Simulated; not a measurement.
**CdTe (zincblende): zero-pressure volume and bulk modulus with r²SCAN + D3(BJ)-ATM**

Aim: take the cell of CdTe (zincblende) to zero pressure with r²SCAN + D3(BJ)-ATM, then fit an equation of state.

Program: an electronic-structure code. Level of theory: DFT r²SCAN + D3(BJ)-ATM, scalar-relativistic, plane waves, PAW. These are calculated values, not measurements.

## 1. The system as given

Symmetry: F-43m, No. 216, cubic system. The conventional cell has a = 6.410 Å, b = 6.410 Å, c = 6.410 Å, α = 90.00°, β = 90.00°, γ = 90.00°. Cd (site symmetry -43m) is surrounded by 4 Te at 2.78 Å. Te (site symmetry -43m) is surrounded by 4 Cd at 2.78 Å.

Coordinates:

```
CELL_PARAMETERS angstrom
0.00000 3.20500 3.20500
3.20500 0.00000 3.20500
3.20500 3.20500 0.00000
ATOMIC_POSITIONS crystal
Cd 0.00000 0.00000 0.00000
Te 0.25000 0.25000 0.25000
```

At PBE, an earlier run found 4.26 GPa for this cell of 32.922 Å³/atom (6×6×6 mesh), mesh gap 0.87 eV. The cell is compressed at this level.

## 2. At the given cell

input.yaml reads:

```yaml
crystal:
  lattice:
    - [0.0, 3.2049986979, 3.2049986979]
    - [3.2049986979, 0.0, 3.2049986979]
    - [3.2049986979, 3.2049986979, 0.0]
  atoms:
    - { symbol: Cd, position: [0.0, 0.0, 0.0] }
    - { symbol: Te, position: [0.25, 0.25, 0.25] }
basis:
  ecutwfc: 500
  ecutrho_ratio: 4
kpoints:
  mp_grid: { grid: [6, 6, 6] }
hamiltonian:
  xc: r2scan
  dispersion: d3bjatm
scf:
  occupations: { method: gaussian, width: 0.05 }
output:
  forces: true
  stress: true
  eigenvalues: true
```

Command:

```console
$ dft run input.yaml --threads 4 --pin off --max-ram 8192MiB --backend cpu --events-out ev --progress --plain --runs-dir out
```

After this run come: A step to a new volume; A step to a new volume; Volume × 0.98 of the new zero; Volume × 1.02 of the new zero; Volume × 0.96 of the new zero; Volume × 1.04 of the new zero.

What does the calculation give? Wanted: V0; B0; gap on the mesh; dispersion energy.

The runs gave:

| quantity | value |
| --- | --- |
| V0 | 34.754 Å³/atom |
| B0 | 42 GPa |
| gap on the mesh | 1.21 eV |
| dispersion energy | -147 meV/atom |
| time in all | 14 s |

In words: r²SCAN + D3(BJ)-ATM puts the minimum at 34.75 Å³/atom, +5.6 % from the cell given, which stood at 4.3 GPa under PBE, with a bulk modulus of 42 GPa. Measured lattice constant a of CdTe: 6.486 Å (quoted in “Electronic structure, structural and optical properties of thermally evaporated CdTe thin films”, 2006, arxiv:cond-mat/0608141). This calculation gives 6.527 Å (+0.6 %). 2 values of this kind are on record in papers (6.482 to 6.486 Å); this one was drawn at random among those near their median. The calculation is for 0 K without zero-point motion. Against the measured bulk modulus of CdTe, 42 GPa (powder; quoted in “Multiscale insight into the Cd1-xZnxTe vibrational-mechanical properties -- High-pressure experiments and ab initio calculations”, 2023, arxiv:2306.14539), the calculated 42 GPa is off by +0.3 %.

Spin-orbit coupling is left out, though the cell holds Te; it can move the gap.

**Sources of the measured values.**

**Q: What is the structure, and how large is the cell?**

A: The phase is cubic zinc blende, space group $F\bar{4}3m$, and the compiled cell edge at room temperature is $a = 6.4805 \pm 0.0004$ Å [1]. A static, zero-kelvin cell should be smaller by several thousandths of an ångström, because thermal expansion and zero-point motion both enlarge the measured one; that is well beyond the quoted uncertainty. In a nanocrystalline quantum-dot film on ZMO/CdS, annealed at low temperature, electron microscopy gives a (111) spacing of about $0.369$ nm [13]. This is a little over 1% below the spacing implied by the bulk cell, and is a doubtful guide to the ideal crystal.

**Q: What are the band gap and the nearby optical energies?**

A: The compiled gap is $1.606$ eV at 2 K [3], and the free-exciton binding energy is $10$ meV [6]. An exciton line therefore lies below the gap by that amount. Spin-orbit splitting raises the valence-band top, so a calculation without it should give a gap larger by about $0.3$ eV, other things being equal. Zero-point motion lowers the measured gap further. The $E_1$ transition is put at $3.44$ eV at 77 K and $3.28$ eV at room temperature [5], a fall of $0.16$ eV on warming.

**Q: What are the zone-centre phonons and the dielectric constants?**

A: Compiled room-temperature Raman values are $140$ cm$^{-1}$ for the TO mode and $169$ cm$^{-1}$ for the LO mode [2]. A second compilation has $140$ and $170$ cm$^{-1}$ [5], and infrared reflectivity also gives $140$ cm$^{-1}$ for TO [10]. The static relative permittivity is $10.2$ [4] and the high-frequency constant $7.2$ [7], both at room temperature. With the TO and LO frequencies above, they satisfy the Lyddane–Sachs–Teller relation to within a few per cent. Like the other figures from reference works, these suit a general comparison better than a fine test.

**Q: How stiff is the crystal, and how do its bands respond to shear?**

A: The compiled elastic constants are $C_{11} = 53.3$, $C_{12} = 36.5$ and $C_{44} = 20.4$ GPa [9]. The first two imply a bulk modulus of about $42$ GPa, as also tabulated [8]. For the valence-band shear deformation potential $b$, one paper quotes two earlier experimental results, $-1.05 \pm 0.01$ eV and $1.24$ eV, the second printed without a minus sign [12]. Their magnitudes differ by roughly $0.2$ eV. The same paper describes its own result as close to the first [12].

**Q: What happens under pressure?**

A: In a Bridgman-grown n-type single crystal compressed at room temperature, resistivity, carrier density and mobility change abruptly at about $4$ GPa [11]. The authors assign this to the transition to the rock-salt phase and find it in agreement with X-ray diffraction [11]. An onset seen on compression can lie above the equilibrium pressure that calculated enthalpies give.

Sources

[1] a printed reference work, on crystal structures and unit cells of minerals
[2] a printed reference work, on zone-centre phonons in semiconductors and insulators
[3] a printed reference work, on properties of compound semiconductors and elemental semiconductors
[4] a printed reference work, on semiconductor lattice properties for microwave transistors
[5] a printed reference work, on Raman scattering in narrow gap semiconductors
[6] a printed reference work, on luminescence-related properties of II-VI compound semiconductors
[7] a printed reference work, on mercury cadmium telluride alloy properties for infrared detectors
[8] a printed reference work, on semiconductor families for infrared photodetectors
[9] a printed reference work, on elastic constants of cubic semiconductor crystals
[10] a printed reference work, on infrared lattice optical properties of polar semiconductors
[11] "Hall-effect and resistivity measurements in CdTe and ZnTe at high pressure: Electronic structure of impurities in the zincblende phase and the semi-metallic or metallic character of the high-pressure phases" (2010, arXiv:1009.4304)
[12] "Angle-resolved optically detected magnetic resonance as a tool for strain determination in nanostructures" (2021, arXiv:2106.06451)
[13] "Study on the Aqueous CdTe Quantum Dots Solar Device Deposited by Blade Coating on Magnesium Zinc Oxide Window Layer" (2022, doi:10.3390/nano12091523)

From “Electronic structure, structural and optical properties of thermally evaporated CdTe thin films”, 2006, arxiv:cond-mat/0608141, for a bulk crystal of CdTe: lattice constant a 6.486 Å.

“Multiscale insight into the Cd1-xZnxTe vibrational-mechanical properties -- High-pressure experiments and ab initio calculations”, 2023, arxiv:2306.14539 quotes, for a powder of CdTe: bulk modulus 42 ± 2 GPa.

Cost: 8 of the runs behind this (inputs of 2 atoms) took 1.3 to 2.1 s of wall time each (median 2 s), on 4 threads of Arm Neoverse V1. Among them: PBE single point, 1.3 s. The hosts were shared, and the program was a development build.
